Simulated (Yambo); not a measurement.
# AlP (F-43m) in Yambo: a series of runs

Runs on AlP. Level: PBEsol. Tasks: optical spectrum, optical spectrum by the Bethe-Salpeter equation, G0W0 quasiparticle levels.

Program: Yambo 5.3.0. These are calculated values, not measurements. Logs are shortened: lines on timing, memory, paths and dates and some standing lists are left out, and cuts for length are marked.

### Step 1. The undisturbed crystal

It takes space group F-43m (No. 216, cubic). Conventional cell: a = 5.451 Å, b = 5.451 Å, c = 5.451 Å, α = 90.00°, β = 90.00°, γ = 90.00°. Around P (site symmetry -43m) lie 4 Al at 2.36 Å. Al (site symmetry -43m) has 4 P at 2.36 Å as nearest neighbours.

### Step 2. Optical spectrum, PBEsol (cell stretched)

The input, optics1.in:

```
optics
chi
Chimod= "HARTREE"
% BndsRnXd
 1 | 29 |
%
NGsBlkXd= 3 Ry
% LongDrXd
 1 | 0 | 0 |
%
% QpntsRXd
 1 | 1 |
%
% EnRngeXd
 0 | 20 | eV
%
% DmRngeXd
 0.1 | 0.1 | eV
%
ETStpsXd= 200
```

The input, scf.in:

```
&CONTROL
  calculation = 'scf'
  prefix = 'pwscf'
  outdir = './tmp'
  pseudo_dir = './pseudo'
/
&SYSTEM
  ibrav = 0
  nat = 2
  ntyp = 2
  ecutwfc = 44
  nbnd = 9
  occupations = 'smearing'
  smearing = 'fd'
  degauss = 0.00367493
  force_symmorphic = .true.
/
&ELECTRONS
  conv_thr = 4d-10
  electron_maxstep = 120
  mixing_beta = 0.5
/
ATOMIC_SPECIES
P     30.9738 P.upf
Al    26.9815 Al.upf
CELL_PARAMETERS angstrom
   0.0000000000    2.7613659551    2.7613659551
   2.7613659551    0.0000000000    2.7613659551
   2.7613659551    2.7613659551    0.0000000000
ATOMIC_POSITIONS crystal
P      0.7500000000    0.7500000000    0.7500000000
Al     0.0000000000    0.0000000000    0.0000000000
K_POINTS automatic
8 8 8 0 0 0
```

The input, nscf.in:

```
&CONTROL
  calculation = 'nscf'
  prefix = 'pwscf'
  outdir = './tmp'
  pseudo_dir = './pseudo'
/
&SYSTEM
  ibrav = 0
  nat = 2
  ntyp = 2
  ecutwfc = 44
  nbnd = 124
  occupations = 'fixed'
  force_symmorphic = .true.
/
&ELECTRONS
  conv_thr = 1d-08
  diago_full_acc = .true.
  diago_thr_init = 1d-06
/
ATOMIC_SPECIES
P     30.9738 P.upf
Al    26.9815 Al.upf
CELL_PARAMETERS angstrom
   0.0000000000    2.7613659551    2.7613659551
   2.7613659551    0.0000000000    2.7613659551
   2.7613659551    2.7613659551    0.0000000000
ATOMIC_POSITIONS crystal
P      0.7500000000    0.7500000000    0.7500000000
Al     0.0000000000    0.0000000000    0.0000000000
K_POINTS automatic
6 6 6 0 0 0
```

Potentials or basis: PseudoDojo 0.4.1 SR PBEsol standard.

Launch:

```sh
OMP_NUM_THREADS=1 pw.x -in scf.in > scf.out
OMP_NUM_THREADS=1 pw.x -in nscf.in > nscf.out
cd tmp/pwscf.save; p2y; mv SAVE ../..; cd ../..
OMP_NUM_THREADS=1 yambo
OMP_NUM_THREADS=1 yambo -F optics1.in -J optics1 -C optics1_out
```

Yambo's report:

```text
[... sections 02.01 to 02.04 as in the set-up run ...]

  [02.05] Energies & Occupations
  ==============================

  [X] === General ===
  [X] Electronic Temperature                        :  0.000000  0.000000 [eV K]
  [X] Bosonic    Temperature                        :  0.000000  0.000000 [eV K]
  [X] Finite Temperature mode                       : no
  [X] El. density                                   :  0.18997E+24 [cm-3]
  [X] Fermi Level                                   :  4.654099 [eV]

  [X] === Gaps and Widths ===
  [X] Conduction Band Min                           :  1.500110 [eV]
  [X] Valence Band Max                              :  0.000000 [eV]
  [X] Filled Bands                                  :   4
  [X] Empty Bands                                   :    5  124
  [X] Direct Gap                                    :  2.889659 [eV]
  [X] Direct Gap localized at k                     :  1
  [X] Indirect Gap                                  :  1.500110 [eV]
  [X] Indirect Gap between kpts                     :   1  13
  [X] Last valence band width                       :  2.609581 [eV]
  [X] 1st conduction band width                     :  2.615796 [eV]

 [03] Transferred momenta grid and indexing
 ==========================================

 IBZ Q-points                                      :  16
 BZ  Q-points                                      :  216

 K/Q-points units:
 rlu = crystal or reduced units; cc = cartesian coordinates; iku = interal k-units

 Q [ 1]         [rlu]:  0.000000  0.000000  0.000000
 Q [ 2]         [rlu]: -0.18015E-16 -0.18015E-16  0.16667
 Q [ 3]         [rlu]: -0.36029E-16 -0.36029E-16  0.33333
 Q [ 4]         [rlu]: -0.85241E-17 -0.85241E-17 -0.50000
 Q [ 5]         [rlu]: -0.75993E-18  0.16667      0.16667
 Q [ 6]         [rlu]:  0.37497E-16  0.16667      0.33333
 Q [ 7]         [rlu]:  0.58397E-17  0.16667      0.50000
 Q [ 8]         [rlu]: -0.85241E-17  0.16667     -0.33333
 Q [ 9]         [rlu]:  0.12978E-16  0.16667     -0.16667
 Q [10]         [rlu]: -0.15199E-17  0.33333      0.33333
 Q [11]         [rlu]:  0.37497E-16  0.33333      0.50000
 Q [12]         [rlu]:  0.25956E-16  0.33333     -0.33333
 Q [13]         [rlu]:  0.22798E-17 -0.50000     -0.50000
 Q [14]         [rlu]:  0.166667  0.333333  0.500000
 Q [15]         [rlu]:  0.166667  0.333333 -0.333333
 Q [16]         [rlu]:  0.166667 -0.500000 -0.333333

 [WARNING] [Xd] User bands 1-29 break level degeneracy

 [04] Dipoles
 ============

  [04.01] Setup: observables and procedures
  =========================================

  [WF-Oscillators/G space/Transverse up loader] Normalization (few states)  min/max  :  0.41633E-16   1.0000

  [WR./optics1//ndb.dipoles]------------------------------------------------------
   Brillouin Zone Q/K grids (IBZ/BZ)                :   16  216   16  216
   RL vectors                                       :  1893 [WF]
   Fragmentation                                    : yes
   Electronic Temperature                           :  0.000000 [K]
   Bosonic    Temperature                           :  0.000000 [K]
   DIP band range                                   :   1  29
   DIP band range limits                            :   4   5
   DIP e/h energy range                             : -1.000000 -1.000000 [eV]
   RL vectors in the sum                            :  1893
   [r,Vnl] included                                 : yes
   Bands ordered                                    : yes
[... 7 lines left out ...]
  [WARNING] In case H contains other non local terms, these are neglected

 [05] Optics
 ===========

 [X-CG] R(p) Tot o/o(of R):   1240  21600    100
```

Run time: 24 s. Hardware: 1 thread of Intel Xeon Platinum 8488C (Sapphire Rapids), shared host; peak memory 0.28 GiB.

Results:

```
Band gap on the k mesh, mean-field level                              : 1.50 eV, indirect (least direct gap 2.89 eV)
Electronic dielectric constant along the field                        : 8.82
Electronic dielectric constant along the field, independent particles : 10.06
```

Dielectric function (along the field direction of the input):
```
energy (eV)  real part  imaginary part
       0.30       8.86            0.17
       1.31       9.59            0.23
       2.31      12.17            0.55
       3.32      23.56           11.16
       4.42       3.51           48.86
       5.43      -0.69            6.29
       6.43      -0.73            6.26
       7.54      -4.20            5.94
       8.54      -3.29            1.72
       9.55      -1.36            1.22
      10.65      -1.43            1.26
      11.66      -0.86            0.77
      12.66      -0.92            0.70
      13.77      -0.59            0.52
      14.77      -0.23            0.34
      15.78       0.01            0.29
      16.88       0.14            0.33
      17.89       0.25            0.27
      18.89       0.14            0.17
      20.00       0.31            0.14
```

Caveat: spectra need much finer meshes, so this one isn't converged; these spectra lack excitons. A k mesh can miss the band edges.

### Step 3. Optical spectrum by the Bethe-Salpeter equation, PBEsol (cell stretched)

The input, bse2.in:

```
optics
bse
bss
rim_cut
em1s
RandQpts= 1000000
RandGvec= 50 RL
Chimod= "HARTREE"
% BndsRnXs
 1 | 29 |
%
NGsBlkXs= 5 Ry
% LongDrXs
 1 | 0 | 0 |
%
BSKmod= "SEX"
BSEmod= "retarded"
BSSmod= "d"
% BSEQptR
 1 | 1 |
%
% BSEBands
 3 | 6 |
%
BSENGexx= 20 Ry
BSENGBlk= 5 Ry
% BEnRange
 0 | 20 | eV
%
% BDmRange
 0.1 | 0.1 | eV
%
BEnSteps= 200
% BLongDir
 1 | 0 | 0 |
%
BSEprop= "abs"
WRbsWF
% KfnQP_E
 0.95 | 1.0 | 1.0 |
%
```

scf.in is that of step 2.

nscf.in is that of step 2.

Potentials or basis: PseudoDojo 0.4.1 SR PBEsol standard.

Launch:

```sh
OMP_NUM_THREADS=1 pw.x -in scf.in > scf.out
OMP_NUM_THREADS=1 pw.x -in nscf.in > nscf.out
cd tmp/pwscf.save; p2y; mv SAVE ../..; cd ../..
OMP_NUM_THREADS=1 yambo
mkdir -p bse2; ln -s $PWD/g0w00/ndb.RIM bse2/
OMP_NUM_THREADS=1 yambo -F bse2.in -J bse2 -C bse2_out
OMP_NUM_THREADS=1 ypp -J bse2 -C bse2_out -e s -b 1
```

Yambo's report:

```text
[... sections 02.01 to 02.04 as in the set-up run ...]

  [02.05] Energies & Occupations
  ==============================

  [X] === General ===
  [X] Electronic Temperature                        :  0.000000  0.000000 [eV K]
  [X] Bosonic    Temperature                        :  0.000000  0.000000 [eV K]
  [X] Finite Temperature mode                       : no
  [X] El. density                                   :  0.18997E+24 [cm-3]
  [X] Fermi Level                                   :  4.654099 [eV]

  [X] === Gaps and Widths ===
  [X] Conduction Band Min                           :  1.500110 [eV]
  [X] Valence Band Max                              :  0.000000 [eV]
  [X] Filled Bands                                  :   4
  [X] Empty Bands                                   :    5  124
  [X] Direct Gap                                    :  2.889659 [eV]
  [X] Direct Gap localized at k                     :  1
  [X] Indirect Gap                                  :  1.500110 [eV]
  [X] Indirect Gap between kpts                     :   1  13
[... 300 lines left out ...]
    [K] Exchange                                     : yes [res]
    [K] Correlation                                  : yes [res]
    [K] Kernel`s coupling                            : no
    [K] Exchange                                     : no [cpl]
    [K] Correlation                                  : no [cpl]
    [K] W interaction is bare                        : no
    [K] ALDA kernel in R-space                       : no
    [K] RL vectors                                   :   459 [exchange]
    [K] RL vectors                                   :   65 [correlation]
    [K] E/h energy range                             : -1.000000 -1.000000 [eV]
    [K] Coupling range                               :  100.0000  100.0000 [o/o]
    [W] Interaction is diagonal                      : no
    [W] Matrix size                                  :   65
    [W] Bands                                        :   1  29
    [W] e/h energy range                             : -1.000000 -1.000000 [eV]
    [W] Poles                                        :  100.0000 [o/o]
    [W] RL vectors in the sum                        :  1893
    [W] [r,Vnl] included                             : yes
    [W] Field direction                              :  0.100000E-4   0.00000      0.00000
    [W] Coulomb Cutoff                               : none
    [W] Hxc Kernel                                   : HARTREE
    [RIM] RL components                              :   51 [col]
    [RIM] Random points                              :  1000000 [col]
    [SOC] Perturbative SOC                           : no
    [K] Kernel long-range exchange                   : BAR
    [BSS] Eigenstates included                       : yes
    [BSS] Field direction                            :  0.100000E-4   0.00000      0.00000
    [BSS] Eigenstates computed                       :   864
    [BSS] Number of BSE matrices                     :  1
```

It took 60 s on 1 thread of Intel Xeon Platinum 8488C (Sapphire Rapids), shared host; peak memory 0.27 GiB.

Results:

| Item | Value |
| --- | --- |
| Band gap on the k mesh, mean-field level | 1.50 eV, indirect (least direct gap 2.89 eV) |
| Exciton binding energy | 0.20 eV |
| Lowest exciton energy | 3.64 eV |
| Lowest bright exciton energy | 3.64 eV |

Dielectric function (along the field direction of the input):
```csv
energy (eV),real part,imaginary part
0.30,8.10,0.02
0.80,8.30,0.06
1.31,8.71,0.11
1.81,9.41,0.18
2.31,10.60,0.31
2.81,12.75,0.60
3.32,17.63,1.73
3.82,27.40,9.22
4.32,1.21,24.68
4.82,-3.22,23.26
5.33,-14.79,6.17
5.83,-5.29,4.50
6.33,-4.29,5.04
6.83,-3.83,5.05
7.34,-4.46,2.98
7.84,-4.85,2.39
8.34,-3.72,0.49
8.84,-2.71,0.22
9.35,-1.96,0.12
9.85,-1.47,0.09
10.35,-1.07,0.17
10.85,-0.91,0.06
11.36,-0.67,0.04
11.86,-0.49,0.03
12.36,-0.34,0.03
12.86,-0.21,0.02
13.37,-0.10,0.02
13.87,-0.01,0.02
14.37,0.07,0.02
14.87,0.14,0.01
15.38,0.21,0.01
15.88,0.26,0.01
16.38,0.31,0.01
16.88,0.36,0.01
17.39,0.40,0.01
17.89,0.43,0.01
18.39,0.47,0.01
18.89,0.50,0.01
19.40,0.53,0.01
20.00,0.56,0.00
```

Lowest exciton energies (eV): 3.64, 3.64, 4.05, 4.05, 4.05, 4.07, 4.07, 4.07

Excitons:
```csv
energy (eV),strength (relative to the strongest)
3.643,0.0072
3.643,0.18
4.047,0.19
4.050,1
4.050,0.036
4.069,2.4e-06
4.070,1.8e-05
4.070,2.1e-10
4.075,0.00029
4.075,5.3e-05
4.179,0.034
4.180,0.27
```

Caveat: the scissor is the correction of the direct gap in an earlier G0W0 run on the same states; exciton energies and binding change strongly with the k mesh and aren't converged on this one; spectra need much finer meshes, so this one isn't converged.

### Step 4. G0W0 quasiparticle levels, PBEsol (cell stretched)

The input, g0w00.in:

```
gw0
dyson
el_el_corr
rim_cut
HF_and_locXC
ppa
em1d
RandQpts= 1000000
RandGvec= 50 RL
EXXRLvcs= 44 Ry
VXCRLvcs= 44 Ry
Chimod= "HARTREE"
% BndsRnXp
 1 | 124 |
%
NGsBlkXp= 6 Ry
% LongDrXp
 1 | 1 | 1 |
%
PPAPntXp= 27.21138 eV
% GbndRnge
 1 | 124 |
%
GTermKind= "BG"
DysSolver= "n"
ExtendOut
% QPkrange
 1 | 1 | 3 | 6 |
 13 | 13 | 3 | 6 |
%
```

Edit scf.in of step 3 so:

```diff
@@ -26,5 +26,5 @@
 CELL_PARAMETERS angstrom
-   0.0000000000    2.7613659551    2.7613659551
-   2.7613659551    0.0000000000    2.7613659551
-   2.7613659551    2.7613659551    0.0000000000
+   0.0000000000    2.7963236656    2.7963236656
+   2.7963236656    0.0000000000    2.7963236656
+   2.7963236656    2.7963236656    0.0000000000
 ATOMIC_POSITIONS crystal
```

Edit nscf.in of step 3 so:

```diff
@@ -24,5 +24,5 @@
 CELL_PARAMETERS angstrom
-   0.0000000000    2.7613659551    2.7613659551
-   2.7613659551    0.0000000000    2.7613659551
-   2.7613659551    2.7613659551    0.0000000000
+   0.0000000000    2.7963236656    2.7963236656
+   2.7963236656    0.0000000000    2.7963236656
+   2.7963236656    2.7963236656    0.0000000000
 ATOMIC_POSITIONS crystal
```

Potentials or basis: PseudoDojo 0.4.1 SR PBEsol standard.

Launch:

```sh
OMP_NUM_THREADS=1 pw.x -in scf.in > scf.out
OMP_NUM_THREADS=1 pw.x -in nscf.in > nscf.out
cd tmp/pwscf.save; p2y; mv SAVE ../..; cd ../..
OMP_NUM_THREADS=1 yambo
OMP_NUM_THREADS=1 yambo -F g0w00.in -J g0w00 -C g0w00_out
```

Yambo's report:

```text
[... sections 02.01 to 02.04 as in the set-up run ...]

  [02.05] Energies & Occupations
  ==============================

  [X] === General ===
  [X] Electronic Temperature                        :  0.000000  0.000000 [eV K]
  [X] Bosonic    Temperature                        :  0.000000  0.000000 [eV K]
  [X] Finite Temperature mode                       : no
  [X] El. density                                   :  0.18294E+24 [cm-3]
  [X] Fermi Level                                   :  4.310040 [eV]

  [X] === Gaps and Widths ===
  [X] Conduction Band Min                           :  1.566779 [eV]
  [X] Valence Band Max                              :  0.000000 [eV]
  [X] Filled Bands                                  :   4
  [X] Empty Bands                                   :    5  124
  [X] Direct Gap                                    :  2.582796 [eV]
  [X] Direct Gap localized at k                     :  1
  [X] Indirect Gap                                  :  1.566779 [eV]
[... 311 lines left out ...]
   GW approximation                                 : PPA
   PPA imaginary Energy                             :  27.21138 ev
   RIM G`s                                          :   51
   RIM random pts                                   :  1000000
   dS/dw steps                                      :  2
   dS/dw step                                       :  0.100000 ev
   X G`s                                            :   89 used
   X G`s                                            :   89 disk
   X bands                                          :    1  124
   X poles                                          :  100.0000 o/o
   X e/h E range                                    : -1.000000 -1.000000 ev
   X Hxc Kernel                                     : HARTREE
   X BZ energy Double Grid                          : no
   X Optical Averaged directions                    : none
   Sc/G bands                                       :    1  124
   Sc/G damping                                     :  0.100000 ev
   Sc bands terminator                              : yes
   Sc terminator kind                               : BG
   Sc Terminator pole                               :  40.81708
   Sx RL components                                 :  1471

   QP @ state[ 1 ] K range                          :  1  1
   QP @ state[ 1 ] b range                          :   3   6
   QP @ state[ 2 ] K range                          :  13  13
   QP @ state[ 2 ] b range                          :   3   6
   GF energies kind                                 : Perdew, Burke & Ernzerhof SOL(X)+Perdew, Burke & Ernzerhof SOL(C)
   GF WF`s kind                                     : Perdew, Burke & Ernzerhof SOL(X)+Perdew, Burke & Ernzerhof SOL(C)
   Xs energies kind                                 : Perdew, Burke & Ernzerhof SOL(X)+Perdew, Burke & Ernzerhof SOL(C)
   Xs WF`s kind                                     : Perdew, Burke & Ernzerhof SOL(X)+Perdew, Burke & Ernzerhof SOL(C)
```

r_setup:

```text
[02] CORE Variables Setup
 =========================

  [02.01] Unit cells
  ==================

  Cell kind             :  FCC
  Atoms in the cell     :  P  Al
  number of P  atoms    :  1
  number of Al atoms    :  1
[... 267 lines left out ...]

  [03.01] X indexes
  =================

   [03.01.01] Sigma indexes
   ========================

   [WR./SAVE//ndb.kindx]-----------------------------------------------------------
    Fragmentation                                    : no
    Polarization last K ( bz)                        :  216
    Polarization last K (ibz)                        :  16
    QP states                                        :   1  16
    X grid is uniform                                : yes
    Grids (string)                                   :  X S
    Grids (int-vector)                               :  1  0  0  1
```

o-g0w00.qp:

```text
# GW solver                                       : Newton
# GW approximation                                : PPA
# PPA imaginary Energy                            :   27.2113800    [ev]
[... 39 lines left out ...]
        13                  5                 1.566779           1.634718           0.067939          -8.203692          -4.503880          -3.614424          -3.631873          -6.974867           0.795971          -0.001622          -13.60437           48.38237
        13                  6                 2.381037           2.535510           0.154474          -8.903288          -5.014699          -3.693337          -3.734115          -7.176828           0.791296          -0.001630          -13.97963           47.08366
#
```

It took 4.6 min on 1 thread of Intel Xeon Platinum 8488C (Sapphire Rapids), shared host; peak memory 0.42 GiB.

What came out:

```
Band gap on the k mesh, mean-field level          : 1.57 eV, indirect (least direct gap 2.58 eV)
Quasiparticle gap                                 : 2.41 eV
Least direct quasiparticle gap                    : 3.50 eV
Quasiparticle gap at Γ                            : 3.50 eV
Band gap of the same states before the correction : 1.57 eV
```

Quasiparticle terms (eV):
```tsv
k point	band	Kohn-Sham level	Vxc	Σx	Σc	Z	result
(0.000, 0.000, 0.000)	3	0.00	-11.62	-13.74	1.11	0.77	-0.77
(0.000, 0.000, 0.000)	4	0.00	-11.62	-13.74	1.12	0.77	-0.77
(0.000, 0.000, 0.000)	5	2.58	-9.99	-5.89	-3.91	0.78	2.73
(0.000, 0.000, 0.000)	6	4.40	-9.34	-4.87	-4.26	0.78	4.56
(0.000, -0.500, -0.500)	3	-1.98	-10.73	-13.69	1.82	0.76	-2.85
(0.000, -0.500, -0.500)	4	-1.98	-10.73	-13.69	1.82	0.76	-2.84
(0.000, -0.500, -0.500)	5	1.57	-8.20	-4.50	-3.61	0.80	1.63
(0.000, -0.500, -0.500)	6	2.38	-8.90	-5.01	-3.69	0.79	2.54
```

Caveat: this version prints the column dSc/dw multiplied by 27.2; the terminator is approximate in this version, by hundredths of an eV.

[end of part 1 of 2]
